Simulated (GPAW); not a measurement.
# ZrO2 (Fm-3m) in GPAW: settings compared, part 2 of 3

GPAW 26.7.0. The steps go on from the part before.

## 3. Equation of state, AM05

run.py

```python
import spglib
from ase import Atoms
from ase.eos import EquationOfState
from ase.io import Trajectory, read
from ase.units import GPa
from gpaw import GPAW, PW, setup_paths

setup_paths.insert(0, '.')

atoms = read('ZrO2.cif')
cell, positions, numbers = spglib.find_primitive(
    (atoms.cell[:], atoms.get_scaled_positions(), atoms.numbers), symprec=1e-4)
atoms = Atoms(numbers, cell=cell, scaled_positions=positions, pbc=True)

traj = Trajectory('eos.traj', 'w')
volumes, energies = [], []
for x in [0.94, 0.96, 0.98, 1.0, 1.02, 1.04, 1.06]:
    a = atoms.copy()
    a.set_cell(atoms.cell * x**(1 / 3), scale_atoms=True)
    calc = GPAW(mode=PW(800),
                xc='AM05',
                kpts={'size': (7, 7, 7), 'gamma': True},
                occupations={'name': 'fermi-dirac', 'width': 0.05},
                nbands=24,
                convergence={'density': 1e-05, 'energy': 1e-05},
                maxiter=150,
                txt=f'eos-{x:.2f}.txt')
    a.calc = calc
    energies.append(a.get_potential_energy(force_consistent=True))
    volumes.append(a.get_volume())
    p = -a.get_stress()[:3].mean() / GPa
    calc.write(f'eos-{x:.2f}.gpw')
    traj.write(a)
    print(f'{x:.2f} {volumes[-1]:10.4f} A^3 {energies[-1]:14.6f} eV {p:9.3f} GPa', flush=True)

v0, e0, B = EquationOfState(volumes, energies, eos='birchmurnaghan').fit()
print(f'V0 = {v0:.4f} A^3, E0 = {e0:.6f} eV, B0 = {B / GPa:.2f} GPa')
```

ZrO2.cif

```cif
data_ZrO2
_cell_length_a 5.09014541
_cell_length_b 5.09014541
_cell_length_c 5.09014541
_cell_angle_alpha 90.00000000
_cell_angle_beta 90.00000000
_cell_angle_gamma 90.00000000
_space_group_name_H-M_alt 'Fm-3m'
_space_group_name_Hall '-F 4 2 3'
_space_group_IT_number 225
loop_
_space_group_symop_operation_xyz
'x,y,z'
'-x,-y,-z'
'-y,x,z'
'y,-x,-z'
'-x,-y,z'
'x,y,-z'
'y,-x,z'
'-y,x,-z'
'x,-y,-z'
'-x,y,z'
'-y,-x,-z'
'y,x,z'
'-x,y,-z'
'x,-y,z'
'y,x,-z'
'-y,-x,z'
'z,x,y'
'-z,-x,-y'
'z,-y,x'
'-z,y,-x'
'z,-x,-y'
'-z,x,y'
'z,y,-x'
'-z,-y,x'
'-z,x,-y'
'z,-x,y'
'-z,-y,-x'
'z,y,x'
'-z,-x,y'
'z,x,-y'
'-z,y,x'
'z,-y,-x'
'y,z,x'
'-y,-z,-x'
'x,z,-y'
'-x,-z,y'
'-y,z,-x'
'y,-z,x'
'-x,z,y'
'x,-z,-y'
'-y,-z,x'
'y,z,-x'
'-x,-z,-y'
'x,z,y'
'y,-z,-x'
'-y,z,x'
'x,-z,y'
'-x,z,-y'
'x,y+1/2,z+1/2'
'-x,-y+1/2,-z+1/2'
'-y,x+1/2,z+1/2'
[... 62 lines left out ...]
'-z+1/2,-x,-y+1/2'
'z+1/2,-y,x+1/2'
'-z+1/2,y,-x+1/2'
'z+1/2,-x,-y+1/2'
'-z+1/2,x,y+1/2'
'z+1/2,y,-x+1/2'
'-z+1/2,-y,x+1/2'
'-z+1/2,x,-y+1/2'
'z+1/2,-x,y+1/2'
'-z+1/2,-y,-x+1/2'
'z+1/2,y,x+1/2'
'-z+1/2,-x,y+1/2'
'z+1/2,x,-y+1/2'
'-z+1/2,y,x+1/2'
'z+1/2,-y,-x+1/2'
'y+1/2,z,x+1/2'
'-y+1/2,-z,-x+1/2'
'x+1/2,z,-y+1/2'
'-x+1/2,-z,y+1/2'
'-y+1/2,z,-x+1/2'
'y+1/2,-z,x+1/2'
'-x+1/2,z,y+1/2'
'x+1/2,-z,-y+1/2'
'-y+1/2,-z,x+1/2'
'y+1/2,z,-x+1/2'
'-x+1/2,-z,-y+1/2'
'x+1/2,z,y+1/2'
'y+1/2,-z,-x+1/2'
'-y+1/2,z,x+1/2'
'x+1/2,-z,y+1/2'
'-x+1/2,z,-y+1/2'
'x+1/2,y+1/2,z'
'-x+1/2,-y+1/2,-z'
'-y+1/2,x+1/2,z'
'y+1/2,-x+1/2,-z'
'-x+1/2,-y+1/2,z'
'x+1/2,y+1/2,-z'
'y+1/2,-x+1/2,z'
'-y+1/2,x+1/2,-z'
'x+1/2,-y+1/2,-z'
'-x+1/2,y+1/2,z'
'-y+1/2,-x+1/2,-z'
'y+1/2,x+1/2,z'
'-x+1/2,y+1/2,-z'
'x+1/2,-y+1/2,z'
'y+1/2,x+1/2,-z'
'-y+1/2,-x+1/2,z'
'z+1/2,x+1/2,y'
'-z+1/2,-x+1/2,-y'
'z+1/2,-y+1/2,x'
'-z+1/2,y+1/2,-x'
'z+1/2,-x+1/2,-y'
'-z+1/2,x+1/2,y'
'z+1/2,y+1/2,-x'
'-z+1/2,-y+1/2,x'
'-z+1/2,x+1/2,-y'
'z+1/2,-x+1/2,y'
'-z+1/2,-y+1/2,-x'
'z+1/2,y+1/2,x'
'-z+1/2,-x+1/2,y'
'z+1/2,x+1/2,-y'
'-z+1/2,y+1/2,x'
'z+1/2,-y+1/2,-x'
'y+1/2,z+1/2,x'
'-y+1/2,-z+1/2,-x'
'x+1/2,z+1/2,-y'
'-x+1/2,-z+1/2,y'
'-y+1/2,z+1/2,-x'
'y+1/2,-z+1/2,x'
'-x+1/2,z+1/2,y'
'x+1/2,-z+1/2,-y'
'-y+1/2,-z+1/2,x'
'y+1/2,z+1/2,-x'
'-x+1/2,-z+1/2,-y'
'x+1/2,z+1/2,y'
'y+1/2,-z+1/2,-x'
'-y+1/2,z+1/2,x'
'x+1/2,-z+1/2,y'
'-x+1/2,z+1/2,-y'
loop_
_atom_site_label
_atom_site_type_symbol
_atom_site_symmetry_multiplicity
_atom_site_Wyckoff_symbol
_atom_site_fract_x
_atom_site_fract_y
_atom_site_fract_z
_atom_site_occupancy
Zr1 Zr 4 a 0.0000000000 0.0000000000 0.0000000000 1
O1 O 8 c 0.2500000000 0.2500000000 0.7500000000 1
```

Potentials or basis: PAW data sets generated in the run's folder for this functional, pw.

Started as:

```
$ gpaw-setup -f AM05 O Zr
$ OMP_NUM_THREADS=1 python run.py
```

Output:

```text
__  _  _
 | _ |_)|_||  |
 |__||  | ||/\| - 26.7.0

Input parameters:
  mode=PW(ecut=800.0),
  convergence={'density': 1e-05, 'energy': 1e-05},
  kpts=MonkhorstPack(size=(7, 7, 7), gamma=True),
  maxiter=150,
  nbands=24,
  occupations=Occupations(name='fermi-dirac', width=0.05),
  xc=XC(name='AM05')

Diagonalizing LCAO Hamiltonian
Converting LCAO to pw mode

                   O

           O

       Zr

Atoms  # Å, Bohr magnetons
|   | symbol |        x |        y |        z |    initial magnetic moments |
|---|--------|----------|----------|----------|-----------------------------|
| 0 |     Zr | 0.000000 | 0.000000 | 0.000000 | ( 0.0000,  0.0000,  0.0000) |
| 1 |      O | 3.739677 | 3.739677 | 3.739677 | ( 0.0000,  0.0000,  0.0000) |
| 2 |      O | 1.246559 | 1.246559 | 1.246559 | ( 0.0000,  0.0000,  0.0000) |

Unit cell  # Å
| periodic |        x |        y |        z |  lengths |    angles |
|----------|----------|----------|----------|----------|-----------|
|      yes | 0.000000 | 2.493118 | 2.493118 | 3.525801 | 60.000000 |
|      yes | 2.493118 | 0.000000 | 2.493118 | 3.525801 | 60.000000 |
|      yes | 2.493118 | 2.493118 | 0.000000 | 3.525801 | 60.000000 |

Number of symmetries: 48
Symmetry operations  # r_c * U_cc + t_c -> r_c
|    | kind |            matrix            |
|----|------|------------------------------|
|  0 |  σ   |  1, 0, 0,  1, 0,-1,  1,-1, 0 |
|  1 |  C2  |  1, 0, 0,  1,-1, 0,  1, 0,-1 |
|  2 |  E   |  1, 0, 0,  0, 1, 0,  0, 0, 1 |
[... 169 lines left out ...]
  name: AM05 with 2 nearest neighbor stencil

convergence criteria:
- Maximum integral of absolute [dens]ity change: 1e-05 electrons / valence electron
- Maximum [total energy] change in last 3 cyles: 1e-05 eV / valence electron
- Maximum integral of absolute [eigenst]ate change: 4e-08 eV^2 / valence electron
maximum number of iterations: 150

SCF iterations
|iter     | |      energy | eigst |  dens |
|---------|-|-------------|-------|-------|
|iter:   1| |  -32.472675 | +0.11 |       |
|iter:   2| |  -31.397138 | -1.66 | -0.82 |
|iter:   3| |  -28.619998 | -0.82 | -0.88 |
|iter:   4| |  -28.608543 | -2.67 | -1.48 |
|iter:   5| |  -28.614240 | -3.08 | -1.74 |
|iter:   6| |  -28.613988 | -4.47 | -2.83 |
|iter:   7| |  -28.614015 | -6.04 | -3.39 |
|iter:   8| |  -28.614022c| -6.75 | -3.78 |
|iter:   9| |  -28.614022c| -8.28c| -4.72 |
|iter:  10| |  -28.614022c| -7.97c| -5.24c|

Converged in 10 steps
Energy contributions relative to reference atoms: (reference = -101851.577581)

Energy contributions:
  Kinetic:          32.376568
  Coulomb:         -34.609349
  Zero:              0.596912
  External:          0.000000
  Xc:              -26.978154
  Entropy:          -0.000000
  Spinorbit:         0.000000
  ----------------------------
  Free energy:     -28.614022
  Extrapolated:    -28.614022

dipole moment: (-18.242456, -18.242456, -18.242456)  # |e|*Ang

Fermi level: 9.737
Eigenvalues  # (at kpt = [0.000, 0.000, 0.000])
| band index |      eig [eV] | occ [0-2] |
|------------|---------------|-----------|
|          0 |       -38.851 |     2.000 |
|        ... |               |           |
|          4 |        -9.527 |     2.000 |
|          5 |        -6.672 |     2.000 |
|          6 |         3.201 |     2.000 |
|          7 |         3.201 |     2.000 |
|          8 |         3.201 |     2.000 |
|          9 |         8.277 |     2.000 |
[... 8 lines left out ...]
|         18 |        23.598 |     0.000 |
|         19 |        23.598 |     0.000 |
|        ... |               |           |
|         23 |        33.415 |     0.000 |

Gap: 3.533 eV
Transition (v -> c):
  (s=0, k=15, n=11, [0.43, 0.43, -0.14]) -> (s=0, k=0, n=12, [0.00, 0.00, 0.00])
Direct/indirect transitions are different
Direct gap: 3.999 eV
Transition at: (s=0, k=0, n=11, [0.00, 0.00, 0.00])

Stress tensor  # eV/Ang^3
|         x |         y |         z |
|-----------|-----------|-----------|
| -0.067432 |  0.000000 |  0.000000 |
|  0.000000 | -0.067432 |  0.000000 |
|  0.000000 |  0.000000 | -0.067432 |

# Writing to eos-0.94.gpw (mode='')
```

stdout:

```text
0.94    30.9926 A^3     -28.614022 eV    10.804 GPa
0.96    31.6520 A^3     -28.646689 eV     4.814 GPa
0.98    32.3115 A^3     -28.655977 eV    -0.571 GPa
1.00    32.9709 A^3     -28.644120 eV    -5.417 GPa
1.02    33.6303 A^3     -28.613289 eV    -9.773 GPa
1.04    34.2897 A^3     -28.565477 eV   -13.688 GPa
1.06    34.9491 A^3     -28.502542 eV   -17.199 GPa
V0 = 32.2581 A^3, E0 = -28.656027 eV, B0 = 252.64 GPa
```

eos-0.98.txt:

```text
SCF iterations
|iter     | |      energy | eigst |  dens |
|---------|-|-------------|-------|-------|
|iter:   1| |  -32.512984 | +0.10 |       |
|iter:   2| |  -31.422314 | -1.67 | -0.82 |
|iter:   3| |  -28.663561 | -0.85 | -0.88 |
|iter:   4| |  -28.650194 | -2.63 | -1.47 |
|iter:   5| |  -28.656399 | -3.02 | -1.72 |
|iter:   6| |  -28.655935 | -4.33 | -2.76 |
|iter:   7| |  -28.655968 | -5.89 | -3.34 |
[... 49 lines left out ...]
Direct/indirect transitions are different
Direct gap: 3.879 eV
Transition at: (s=0, k=0, n=11, [0.00, 0.00, 0.00])

Stress tensor  # eV/Ang^3
|         x |         y |         z |
|-----------|-----------|-----------|
|  0.003566 | -0.000000 | -0.000000 |
| -0.000000 |  0.003566 |  0.000000 |
| -0.000000 |  0.000000 |  0.003566 |

# Writing to eos-0.98.gpw (mode='')
```

It took 2.3 min on 1 thread of Arm Neoverse V1, shared host; peak memory 0.25 GiB.

What came out:

| Quantity | Value |
| --- | --- |
| Equilibrium volume | 10.75 Å³/atom |
| Bulk modulus | 253 GPa |
| Pressure derivative of the bulk modulus | 4.3 |

Energy against volume, from the lowest point:
```csv
volume (Å³/atom),energy (meV/atom)
10.331,13.98
10.551,3.10
10.770,0.00
10.990,3.95
11.210,14.23
11.430,30.17
11.650,51.14
```

[end of part 2 of 3]
